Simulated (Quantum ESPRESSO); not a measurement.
# CuO (Tenorite) (Cc) in Quantum ESPRESSO: reference runs

How does CuO (Tenorite) come out in PBE? The cell is run as given and disturbed.

All numbers are computed with Quantum ESPRESSO 7.5; they aren't measurements. Logs are shortened: lines on timing, memory, paths and dates and some standing lists are left out, and cuts for length are marked.

**1. The structure**

The structure is monoclinic, space group Cc (No. 9). The conventional cell has a = 4.689 Å, b = 3.427 Å, c = 5.132 Å, α = 90.00°, β = 99.65°, γ = 90.00°. Around Cu (site symmetry 1) lie 4 O at 1.91 to 2.02 Å. O (site symmetry 1) is surrounded by 4 Cu at 1.91 to 2.02 Å.

**2. Single point, PBE**

pw.in reads:

```
&CONTROL
  calculation = 'scf'
  prefix = 'pwscf'
  outdir = './tmp'
  pseudo_dir = './pseudo'
  tprnfor = .true.
  tstress = .true.
  disk_io = 'low'
/
&SYSTEM
  ibrav = 0
  celldm(1) = 8
  nat = 4
  ntyp = 2
  ecutwfc = 55
  ecutrho = 440
  nbnd = 25
  occupations = 'smearing'
  smearing = 'fd'
  degauss = 0.00367493
/
&ELECTRONS
  conv_thr = 8d-10
  electron_maxstep = 120
  mixing_beta = 0.5
/
ATOMIC_SPECIES
Cu    63.5460 Cu.paw.z_11.ld1.psl.v1.0.0-low.upf
O     15.9990 O.pbe-n-kjpaw_psl.0.1.UPF
CELL_PARAMETERS alat
  0.5538432947630  -0.4047320927417   0.0000000000000
  0.5538432947630   0.4047320927417   0.0000000000000
 -0.2032765058352   0.0000000000000   1.1951186408959
ATOMIC_POSITIONS crystal
Cu     0.4968000000    0.0032000000    0.5000000000
Cu     0.0032000000    0.4968000000    0.0000000000
O      0.4056000000    0.5714000000    0.7537000000
O      0.5714000000    0.4056000000    0.2537000000
K_POINTS automatic
10 10 5 0 0 0
```

pp_density.in reads:

```
&INPUTPP
  prefix = 'pwscf'
  outdir = './tmp'
  filplot = 'density.dat'
  plot_num = 0
/
&PLOT
  nfile = 1
  filepp(1) = 'density.dat'
  iflag = 3
  output_format = 6
  fileout = 'density.cube'
/
```

pp_potential.in reads:

```
&INPUTPP
  prefix = 'pwscf'
  outdir = './tmp'
  filplot = 'potential.dat'
  plot_num = 11
/
&PLOT
  nfile = 1
  filepp(1) = 'potential.dat'
  iflag = 3
  output_format = 6
  fileout = 'potential.cube'
/
```

Potentials or basis: SSSP 1.3 efficiency PBE.

Started as:

```sh
> OMP_NUM_THREADS=1 mpirun -n 2 pw.x -nk 2 -in pw.in > pw.out
> OMP_NUM_THREADS=1 mpirun -n 1 pp.x -in pp_density.in > pp_density.out
> OMP_NUM_THREADS=1 mpirun -n 1 pp.x -in pp_potential.in > pp_potential.out
```

pw.out:

```text
This program is part of the open-source Quantum ESPRESSO suite
     for quantum simulation of materials; please cite
         "P. Giannozzi et al., J. Phys.:Condens. Matter 21 395502 (2009);
         "P. Giannozzi et al., J. Phys.:Condens. Matter 29 465901 (2017);
         "P. Giannozzi et al., J. Chem. Phys. 152 154105 (2020);
     in publications or presentations arising from this work. More details at

     file Cu.paw.z_11.ld1.psl.v1.0.0-low.upf: wavefunction(s)  4S 3D renormalized
     file O.pbe-n-kjpaw_psl.0.1.UPF: wavefunction(s)  2P renormalized
     Message from routine setup:
     using ibrav=0 with symmetry is DISCOURAGED, use correct ibrav instead

     K-points division:     npool     =       2
     Subspace diagonalization in iterative solution of the eigenvalue problem:
     a serial algorithm will be used

     G-vector sticks info
     --------------------
     sticks:   dense  smooth     PW     G-vecs:    dense   smooth      PW
     Sum        1009     499    163                42765    15113    2697

     Using Slab Decomposition

     bravais-lattice index     =            0
     lattice parameter (alat)  =       8.0000  a.u.
     unit-cell volume          =     274.3251 (a.u.)^3
     number of atoms/cell      =            4
     number of atomic types    =            2
     number of electrons       =        34.00
     number of Kohn-Sham states=           25
     kinetic-energy cutoff     =      55.0000  Ry
     charge density cutoff     =     440.0000  Ry
     scf convergence threshold =      8.0E-10
     mixing beta               =       0.5000
     number of iterations used =            8  plain     mixing
     Exchange-correlation= SLA  PW   PBX  PBC
                           (   1   4   3   4   0   0   0)

     celldm(1)=   8.000000  celldm(2)=   0.000000  celldm(3)=   0.000000
     celldm(4)=   0.000000  celldm(5)=   0.000000  celldm(6)=   0.000000

     crystal axes: (cart. coord. in units of alat)
               a(1) = (   0.553843  -0.404732   0.000000 )
               a(2) = (   0.553843   0.404732   0.000000 )
               a(3) = (  -0.203277   0.000000   1.195119 )

     reciprocal axes: (cart. coord. in units 2 pi/alat)
               b(1) = (  0.902782 -1.235385  0.153553 )
               b(2) = (  0.902782  1.235385  0.153553 )
               b(3) = ( -0.000000  0.000000  0.836737 )

     PseudoPot. # 1 for Cu read from file:
     Cu.paw.z_11.ld1.psl.v1.0.0-low.upf
     Pseudo is Projector augmented-wave + core cor, Zval = 11.0
     Generated using &quot;atomic&quot; code by A. Dal Corso  v.6.3MaX
     Shape of augmentation charge: PSQ
     Using radial grid of 1199 points,  6 beta functions with:
                l(1) =   0
                l(2) =   0
                l(3) =   1
                l(4) =   1
                l(5) =   2
                l(6) =   2
     Q(r) pseudized with 0 coefficients

     PseudoPot. # 2 for O  read from file:
     O.pbe-n-kjpaw_psl.0.1.UPF
     Pseudo is Projector augmented-wave + core cor, Zval =  6.0
     Generated using "atomic" code by A. Dal Corso  v.5.0.99 svn rev. 10869
     Shape of augmentation charge: BESSEL
     Using radial grid of 1095 points,  4 beta functions with:
                l(1) =   0
                l(2) =   0
                l(3) =   1
                l(4) =   1
     Q(r) pseudized with 0 coefficients

     atomic species   valence    mass     pseudopotential
     Cu               11.00    63.54600     Cu( 1.00)
     O                 6.00    15.99900     O ( 1.00)

      2 Sym. Ops. (no inversion) found ( 1 have fractional translation)

   Cartesian axes

     site n.     atom                  positions (alat units)
         1        Cu     tau(   1) = (   0.1752834  -0.1997758   0.5975593  )
         2        Cu     tau(   2) = (   0.2769216   0.1997758   0.0000000  )
         3        O      tau(   3) = (   0.3878954   0.0671046   0.9007609  )
         4        O      tau(   4) = (   0.4895336  -0.0671046   0.3032016  )

     number of k points=   141  Fermi-Dirac smearing, width (Ry)=  0.0037

     Number of k-points >= 100: set verbosity='high' to print them.

     Dense  grid:    42765 G-vectors     FFT dimensions: (  40,  40,  72)

     Smooth grid:    15113 G-vectors     FFT dimensions: (  25,  25,  48)

     Initial potential from superposition of free atoms

     starting charge      33.9995, renormalised to      34.0000
     Starting wfcs are   26 randomized atomic wfcs
     Checking if some PAW data can be deallocated...

     Self-consistent Calculation

     iteration #  1     ecut=    55.00 Ry     beta= 0.50
     Davidson diagonalization with overlap
     ethr =  1.00E-02,  avg # of iterations =  4.7

     total energy              =    -508.89151183 Ry
     estimated scf accuracy    <       1.02628874 Ry

     iteration #  2     ecut=    55.00 Ry     beta= 0.50
     Davidson diagonalization with overlap
     ethr =  3.02E-03,  avg # of iterations =  2.0

     total energy              =    -509.09390019 Ry
     estimated scf accuracy    <       1.96048242 Ry

     iteration #  3     ecut=    55.00 Ry     beta= 0.50
     Davidson diagonalization with overlap
     ethr =  3.02E-03,  avg # of iterations =  2.0

     total energy              =    -509.38735946 Ry
     estimated scf accuracy    <       0.01236875 Ry

     iteration #  4     ecut=    55.00 Ry     beta= 0.50
     Davidson diagonalization with overlap
     ethr =  3.64E-05,  avg # of iterations =  4.2

     total energy              =    -509.38955620 Ry
     estimated scf accuracy    <       0.00220888 Ry

     iteration #  5     ecut=    55.00 Ry     beta= 0.50
     Davidson diagonalization with overlap
     ethr =  6.50E-06,  avg # of iterations =  3.2

     total energy              =    -509.38971068 Ry
     estimated scf accuracy    <       0.00004659 Ry

     iteration #  6     ecut=    55.00 Ry     beta= 0.50
     Davidson diagonalization with overlap
     ethr =  1.37E-07,  avg # of iterations =  3.5

     total energy              =    -509.38972402 Ry
     estimated scf accuracy    <       0.00000559 Ry

     iteration #  7     ecut=    55.00 Ry     beta= 0.50
     Davidson diagonalization with overlap
     ethr =  1.64E-08,  avg # of iterations =  2.1

     total energy              =    -509.38972507 Ry
     estimated scf accuracy    <       0.00000120 Ry

     iteration #  8     ecut=    55.00 Ry     beta= 0.50
     Davidson diagonalization with overlap
     ethr =  3.52E-09,  avg # of iterations =  1.3

     total energy              =    -509.38972524 Ry
     estimated scf accuracy    <       0.00000002 Ry

     iteration #  9     ecut=    55.00 Ry     beta= 0.50
     Davidson diagonalization with overlap
     ethr =  7.33E-11,  avg # of iterations =  3.5

     total energy              =    -509.38972525 Ry
     estimated scf accuracy    <          3.5E-09 Ry

     iteration # 10     ecut=    55.00 Ry     beta= 0.50
     Davidson diagonalization with overlap
     ethr =  1.03E-11,  avg # of iterations =  2.1

     End of self-consistent calculation

     Number of k-points >= 100: set verbosity='high' to print the bands.

     the Fermi energy is     9.8108 ev

!    total energy              =    -509.38972526 Ry
     total all-electron energy =     -6920.843042 Ry
     estimated scf accuracy    <          3.9E-10 Ry
     smearing contrib. (-TS)   =      -0.00140668 Ry
     internal energy E=F+TS    =    -509.38831858 Ry

     The total energy is F=E-TS. E is the sum of the following terms:
     one-electron contribution =     -82.61822822 Ry
     hartree contribution      =      81.82064274 Ry
     xc contribution           =    -104.00742557 Ry
     ewald contribution        =    -205.84197510 Ry
     one-center paw contrib.   =    -198.74133242 Ry

     convergence has been achieved in  10 iterations

     Forces acting on atoms (cartesian axes, Ry/au):

     atom    1 type  1   force =    -0.02497895   -0.01381791    0.00967933
     atom    2 type  1   force =    -0.02497895    0.01381791    0.00967933
     atom    3 type  2   force =     0.02497895   -0.01153216   -0.00967933
     atom    4 type  2   force =     0.02497895    0.01153216   -0.00967933

     Total force =     0.059316     Total SCF correction =     0.000007

     Computing stress (Cartesian axis) and pressure

          total   stress  (Ry/bohr**3)                   (kbar)     P=       54.17
   0.00035553   0.00000000  -0.00012064           52.30        0.00      -17.75
   0.00000000   0.00042749   0.00000000            0.00       62.89        0.00
  -0.00012064  -0.00000000   0.00032171          -17.75       -0.00       47.33

=------------------------------------------------------------------------------=
   JOB DONE.
=------------------------------------------------------------------------------=
```

It took 1.9 min on 2 MPI ranks of AMD EPYC (Zen 3), shared host; peak memory 0.38 GiB.

What came out:

| Item | Value |
| --- | --- |
| Free energy | -6930.6003 eV |
| Pressure | 5.4 GPa |
| Largest force | 0.775 eV/Å |
| Band gap on the k mesh | none (metal or under the smearing width) |

Forces on the atoms (eV/Å):
```
Cu  -0.642 -0.355  0.249
Cu  -0.642  0.355  0.249
O    0.642 -0.297 -0.249
O    0.642  0.297 -0.249
```

Stress tensor (GPa, compression positive):
```
 5.23  0.00 -1.77
 0.00  6.29  0.00
-1.77  0.00  4.73
```

Caveat: the run has no spin polarisation; semilocal functionals often make such compounds metallic where correlation or magnetic order opens a gap, which also shifts bond lengths.

**3. Single point, PBE (atoms moved at random, drawn with an rms of 0.05 Å)**

pw.in reads:

```
&CONTROL
  calculation = 'scf'
  prefix = 'pwscf'
  outdir = './tmp'
  pseudo_dir = './pseudo'
  tprnfor = .true.
  tstress = .true.
  disk_io = 'nowf'
/
&SYSTEM
  ibrav = 0
  nat = 4
  ntyp = 2
  ecutwfc = 55
  ecutrho = 440
  nbnd = 25
  occupations = 'smearing'
  smearing = 'fd'
  degauss = 0.00367493
/
&ELECTRONS
  conv_thr = 8d-10
  electron_maxstep = 120
  mixing_beta = 0.5
/
ATOMIC_SPECIES
Cu    63.5460 Cu.paw.z_11.ld1.psl.v1.0.0-low.upf
O     15.9990 O.pbe-n-kjpaw_psl.0.1.UPF
CELL_PARAMETERS angstrom
   2.3446500000   -1.7134000000    0.0000000000
   2.3446500000    1.7134000000    0.0000000000
  -0.8605543552    0.0000000000    5.0594363927
ATOMIC_POSITIONS crystal
Cu     0.5057020000   -0.0099960000    0.4952360000
Cu     0.0115430000    0.5010150000   -0.0027230000
O      0.4001180000    0.5775250000    0.7609880000
O      0.5763470000    0.4140770000    0.2581400000
K_POINTS automatic
10 10 5 0 0 0
```

Potentials or basis: SSSP 1.3 efficiency PBE.

Started as:

```sh
> OMP_NUM_THREADS=1 mpirun -n 2 pw.x -nk 2 -in pw.in > pw.out
```

pw.out:

```text
This program is part of the open-source Quantum ESPRESSO suite
     for quantum simulation of materials; please cite
         "P. Giannozzi et al., J. Phys.:Condens. Matter 21 395502 (2009);
         "P. Giannozzi et al., J. Phys.:Condens. Matter 29 465901 (2017);
         "P. Giannozzi et al., J. Chem. Phys. 152 154105 (2020);
     in publications or presentations arising from this work. More details at

     file Cu.paw.z_11.ld1.psl.v1.0.0-low.upf: wavefunction(s)  4S 3D renormalized
     file O.pbe-n-kjpaw_psl.0.1.UPF: wavefunction(s)  2P renormalized

     K-points division:     npool     =       2
     Subspace diagonalization in iterative solution of the eigenvalue problem:
     a serial algorithm will be used

     G-vector sticks info
     --------------------
     sticks:   dense  smooth     PW     G-vecs:    dense   smooth      PW
     Sum        1009     499    163                42765    15113    2697

     Using Slab Decomposition

     bravais-lattice index     =            0
     lattice parameter (alat)  =       5.4877  a.u.
     unit-cell volume          =     274.3251 (a.u.)^3
     number of atoms/cell      =            4
     number of atomic types    =            2
     number of electrons       =        34.00
     number of Kohn-Sham states=           25
     kinetic-energy cutoff     =      55.0000  Ry
     charge density cutoff     =     440.0000  Ry
     scf convergence threshold =      8.0E-10
     mixing beta               =       0.5000
     number of iterations used =            8  plain     mixing
     Exchange-correlation= SLA  PW   PBX  PBC
                           (   1   4   3   4   0   0   0)

     celldm(1)=   5.487734  celldm(2)=   0.000000  celldm(3)=   0.000000
     celldm(4)=   0.000000  celldm(5)=   0.000000  celldm(6)=   0.000000

     crystal axes: (cart. coord. in units of alat)
               a(1) = (   0.807391  -0.590017   0.000000 )
               a(2) = (   0.807391   0.590017   0.000000 )
               a(3) = (  -0.296336   0.000000   1.742240 )

     reciprocal axes: (cart. coord. in units 2 pi/alat)
               b(1) = (  0.619279 -0.847433  0.105332 )
               b(2) = (  0.619279  0.847433  0.105332 )
               b(3) = ( -0.000000  0.000000  0.573974 )

     PseudoPot. # 1 for Cu read from file:
     Cu.paw.z_11.ld1.psl.v1.0.0-low.upf
     Pseudo is Projector augmented-wave + core cor, Zval = 11.0
     Generated using &quot;atomic&quot; code by A. Dal Corso  v.6.3MaX
     Shape of augmentation charge: PSQ
     Using radial grid of 1199 points,  6 beta functions with:
                l(1) =   0
                l(2) =   0
                l(3) =   1
                l(4) =   1
                l(5) =   2
                l(6) =   2
     Q(r) pseudized with 0 coefficients

     PseudoPot. # 2 for O  read from file:
     O.pbe-n-kjpaw_psl.0.1.UPF
     Pseudo is Projector augmented-wave + core cor, Zval =  6.0
     Generated using "atomic" code by A. Dal Corso  v.5.0.99 svn rev. 10869
     Shape of augmentation charge: BESSEL
     Using radial grid of 1095 points,  4 beta functions with:
                l(1) =   0
                l(2) =   0
                l(3) =   1
                l(4) =   1
     Q(r) pseudized with 0 coefficients

     atomic species   valence    mass     pseudopotential
     Cu               11.00    63.54600     Cu( 1.00)
     O                 6.00    15.99900     O ( 1.00)

     No symmetry found

   Cartesian axes

     site n.     atom                  positions (alat units)
         1        Cu     tau(   1) = (   0.2534723  -0.3042706   0.8628198  )
         2        Cu     tau(   2) = (   0.4146415   0.2887968  -0.0047441  )
         3        O      tau(   3) = (   0.5638320   0.1046731   1.3258235  )
         4        O      tau(   4) = (   0.7231631  -0.0957421   0.4497418  )

     number of k points=   252  Fermi-Dirac smearing, width (Ry)=  0.0037

     Number of k-points >= 100: set verbosity='high' to print them.

     Dense  grid:    42765 G-vectors     FFT dimensions: (  40,  40,  72)

     Smooth grid:    15113 G-vectors     FFT dimensions: (  25,  25,  45)

     Initial potential from superposition of free atoms

     starting charge      33.9995, renormalised to      34.0000
     Starting wfcs are   26 randomized atomic wfcs
     Checking if some PAW data can be deallocated...

     Self-consistent Calculation

     iteration #  1     ecut=    55.00 Ry     beta= 0.50
     Davidson diagonalization with overlap
     ethr =  1.00E-02,  avg # of iterations =  4.6

     total energy              =    -508.87263904 Ry
     estimated scf accuracy    <       1.04700934 Ry

     iteration #  2     ecut=    55.00 Ry     beta= 0.50
     Davidson diagonalization with overlap
     ethr =  3.08E-03,  avg # of iterations =  2.1

     total energy              =    -509.09476200 Ry
     estimated scf accuracy    <       1.98934143 Ry

     iteration #  3     ecut=    55.00 Ry     beta= 0.50
     Davidson diagonalization with overlap
     ethr =  3.08E-03,  avg # of iterations =  2.0
[... 57 lines left out ...]
     total energy              =    -509.38388231 Ry
     estimated scf accuracy    <       0.00000001 Ry

     iteration # 12     ecut=    55.00 Ry     beta= 0.50
     Davidson diagonalization with overlap
     ethr =  3.36E-11,  avg # of iterations =  4.0

     total energy              =    -509.38388232 Ry
     estimated scf accuracy    <          1.8E-09 Ry

     iteration # 13     ecut=    55.00 Ry     beta= 0.50
     Davidson diagonalization with overlap
     ethr =  5.32E-12,  avg # of iterations =  1.7

     End of self-consistent calculation

     Number of k-points >= 100: set verbosity='high' to print the bands.

     the Fermi energy is     9.8021 ev

!    total energy              =    -509.38388232 Ry
     total all-electron energy =     -6920.837199 Ry
     estimated scf accuracy    <          1.1E-10 Ry
     smearing contrib. (-TS)   =      -0.00138241 Ry
     internal energy E=F+TS    =    -509.38249991 Ry

     The total energy is F=E-TS. E is the sum of the following terms:
     one-electron contribution =     -82.77751825 Ry
     hartree contribution      =      81.89713283 Ry
     xc contribution           =    -104.01292766 Ry
     ewald contribution        =    -205.74735350 Ry
     one-center paw contrib.   =    -198.74183331 Ry

     convergence has been achieved in  13 iterations

     Forces acting on atoms (cartesian axes, Ry/au):

     atom    1 type  1   force =    -0.00837144    0.00900106    0.03483348
     atom    2 type  1   force =    -0.04450016    0.02068027    0.03221477
     atom    3 type  2   force =     0.03609638   -0.02919722   -0.04182967
     atom    4 type  2   force =     0.01677522   -0.00048412   -0.02521858

     Total force =     0.098148     Total SCF correction =     0.000014

     Computing stress (Cartesian axis) and pressure

          total   stress  (Ry/bohr**3)                   (kbar)     P=       62.90
   0.00046182  -0.00000220  -0.00019232           67.94       -0.32      -28.29
  -0.00000220   0.00044132   0.00005205           -0.32       64.92        7.66
  -0.00019232   0.00005205   0.00037968          -28.29        7.66       55.85

=------------------------------------------------------------------------------=
   JOB DONE.
=------------------------------------------------------------------------------=
```

Wall time 3.2 min (2 MPI ranks of AMD EPYC (Zen 3), shared host); peak memory 0.46 GiB.

What came out:

```
Free energy            : -6930.5208 eV
Pressure               : 6.3 GPa
Largest force          : 1.607 eV/Å
Band gap on the k mesh : none (metal or under the smearing width)
```

Forces in eV/Å, atoms in the order of the input:
```
Cu  -0.215  0.231  0.896
Cu  -1.144  0.532  0.828
O    0.928 -0.751 -1.075
O    0.431 -0.012 -0.648
```

Levels at points of the mesh, in eV from the Fermi level:
| k point | band 15 | band 16 | band 17 | band 18 | band 19 | band 20 |
| --- | --- | --- | --- | --- | --- | --- |
| (0.00, 0.00, 0.00) | -2.06 | -1.63 | 0.21 | 0.92 | 1.68 | 6.02 |
| (0.00, -0.50, 0.00) | -1.48 | -1.35 | -0.11 | 0.36 | 4.87 | 6.28 |
| (-0.50, -0.50, 0.00) | -1.67 | -1.21 | -0.65 | 1.02 | 3.38 | 6.95 |
| (0.50, 0.00, 0.00) | -1.48 | -1.38 | 0.00 | 0.27 | 4.92 | 6.29 |

Caveat: the run has no spin polarisation; semilocal functionals often make such compounds metallic where correlation or magnetic order opens a gap, which also shifts bond lengths.
